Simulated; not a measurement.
Runs of the program on GeSe. It takes space group Fm-3m (No. 225, cubic). The conventional cell has a = 5.617 Å, b = 5.617 Å, c = 5.617 Å, α = 90.00°, β = 90.00°, γ = 90.00°. Se (site symmetry m-3m) has 6 Ge at 2.81 Å as nearest neighbours. Ge (site symmetry m-3m) has 6 Se at 2.81 Å as nearest neighbours. Measurements of this composition are mostly on another form, of space group No. 62.

```tsv
task	level	cell	k mesh	atoms under strain	gap on the mesh (eV)	pressure (GPa)	relaxed volume (Å³/atom)
relaxation of cell and atoms	BLYP+D3(BJ)	relaxed	8 × 8 × 8	-	(b)	0.0	24.70
phonons	LDA	as given	6 × 6 × 6	-	0.16	-	-
relaxation of cell and atoms	RPBE+D4	relaxed	8 × 8 × 8	-	0.25	0.0	(a)
relaxation of cell and atoms	BLYP+D4	relaxed	8 × 8 × 8	-	0.26	0.0	23.86
relaxation of cell and atoms	revPBE+D3(BJ)	relaxed	8 × 8 × 8	-	0.26	0.0	21.34
relaxation of cell and atoms	revPBE+D4	relaxed	8 × 8 × 8	-	0.24	0.0	21.46
elastic constants	LDA	as given	6 × 6 × 6	relaxed	0.16	-3.6	-
```

Alike in all rows: potentials or basis built-in PAW; no spin polarisation; cutoff (eV) 420; smearing fermi-dirac 0.05 eV.

Fill in the values left out.

(a) 21.33; (b) 0.35.

Caveats: the PAW data sets come from PBE, with cores solved anew for the run's functional, which leaves a small shift of forces and pressure; the plane-wave basis is chosen anew once the cell has moved, so the energies of steps on either side of that aren't comparable (some runs); some modes are imaginary (some runs); the cell is more than 3 GPa from zero pressure, which shifts response properties (some runs).

A k mesh can miss the band edges, and the runs leave out spin-orbit coupling on Ge, Se.

Runs at the PBE level aren't shown here.

Wall times: LDA phonon run, 3.2 s; LDA elastic-constant run (2 atoms), 3.3 s; revPBE+D4 cell relaxation (2 atoms), 3.7 s; revPBE+D3(BJ) cell relaxation (2 atoms), 3.8 s; RPBE+D4 cell relaxation (2 atoms), 4 s; BLYP+D4 cell relaxation (2 atoms), 5.3 s; BLYP+D3(BJ) cell relaxation (2 atoms), 8.2 s. They ran on 2 threads of Intel Xeon Platinum 8488C (Sapphire Rapids). This isn't a like-for-like benchmark. The hosts were shared, and the program was a development build.
